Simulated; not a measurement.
**A vibration from a frozen displacement in CsHgCl3**

The calculation used an electronic-structure code, DFT PBEsol, scalar-relativistic, plane waves, PAW. Settings: plane waves to 420 eV, k-mesh 10×10×10 (Γ-centred), Gaussian smearing 0.15 eV. Spin–orbit coupling is left out, which matters for the heavy elements here. No spin polarisation. Energies are free energies at this smearing, counted from the undisturbed cell; pressure is positive in compression.

The starting cell (as given, not relaxed at this level; it stands at -2.6 GPa, and it needn't be the usual structure):

```xyz
5
Lattice="5.4400 0.0000 0.0000 0.0000 5.4400 0.0000 0.0000 0.0000 5.4400" Properties=species:S:1:pos:R:3 pbc="T T T"
Cs    0.0000    0.0000    0.0000
Hg    2.7200    2.7200    2.7200
Cl    0.0000    2.7200    2.7200
Cl    2.7200    0.0000    2.7200
Cl    2.7200    2.7200    0.0000
```

Every Cs atom is moved by x along the Cartesian unit vector (0.707, -0.707, 0.000); the cell and all other atoms stay fixed. The cell's volume is 160.99 Å³; the moved atoms weigh 132.905 u together and the others 306.942 u. Some rows repeat others by symmetry and weren't run.

| x (Å) | ΔE (meV/cell) | total force on the moved atoms along the move (eV/Å) | pressure (GPa) |
| --- | --- | --- | --- |
| -0.5000 | 49.54 | 0.2731 | -2.1351 |
| -0.4375 | 34.62 | 0.2069 | -2.2426 |
| -0.3750 | 23.39 | 0.1546 | -2.3317 |
| -0.3125 | 15.07 | 0.1133 | -2.4043 |
| -0.2500 | 9.04 | 0.0809 | -2.4617 |
| -0.1250 | 2.06 | 0.0341 | -2.5356 |
| 0.0000 | 0.00 | 0.0000 | -2.5596 |
| 0.1250 | 2.06 | -0.0341 | -2.5356 |
| 0.2500 | 9.04 | -0.0809 | -2.4617 |
| 0.3125 | 15.07 | -0.1133 | -2.4043 |
| 0.3750 | 23.39 | -0.1546 | -2.3317 |
| 0.4375 | 34.62 | -0.2069 | -2.2426 |
| 0.5000 | 49.54 | -0.2731 | -2.1351 |

Q: What frequency belongs to this motion?

A: The force constant is k = −dF/dx = 0.273 eV/Å², from the parabola through x = -0.1250, 0 and 0.1250. In every cell the moved atoms swing against the rest, so the mass is μ = m₁m₂/(m₁ + m₂) = 92.746 u, and ν̃ = 521.5 cm⁻¹ × √(|k|/μ) = 28 cm⁻¹, at this cell's pressure of -2.6 GPa. Steps this long are already anharmonic: the energies of the same points give k = 0.264 eV/Å², so the harmonic k is uncertain by that gap or more. The pattern needn't be a normal mode: ν̃² is then a weighted mean of the squared nonzero frequencies at the zone centre of this cell, so it lies between the lowest and the highest of them.

Q: How far does the harmonic law reach?

A: At x = -0.500 Å, kx²/2 = 34.08 meV against the computed 49.54 meV (+45.3 %): the well stiffens in this direction at large amplitude.

Q: The pressure changes with x². What does that say about the frequency under compression?

A: With E = k(V)x²/2, k ∝ V^(−2γ) and x scaling with the cell as V^(1/3), P − P0 = −∂E/∂V = (2γ − 2/3) ΔE/V. At x = 0.2500 Å, V(P − P0) = 160.99 × 0.09789 / 160.2 eV = 98.36 meV and ΔE = 9.04 meV, so γ = 1/3 + V(P − P0)/(2ΔE) = 5.77. This is the Grüneisen parameter of the motion under uniform scaling of the cell: shrinking the cell evenly by 1 % in volume raises the frequency by about 5.77 %. Values this far from the 1 to 3 of most solids mark a soft motion whose force constant is small beside what it shares with volume.

No gap shows at this level, though a semilocal functional can close a small gap that the real compound has; without a gap these slopes depend on the k mesh and the smearing.

Many cubic perovskites lower their energy by tilts or polar distortions; a scan of this one displacement doesn't rule them out.

Cost: 7 of the runs behind this (PBEsol single point; inputs of 5 atoms) needed 18 s to 2.1 min of wall time each (median 89 s), on one thread of Arm Neoverse V1. Launch command: `dft run input.yaml --threads 1 --pin off --max-ram 2560MiB --backend cpu --events-out ev --progress --plain --runs-dir out`. The hosts were shared with other jobs. The program was a development build.
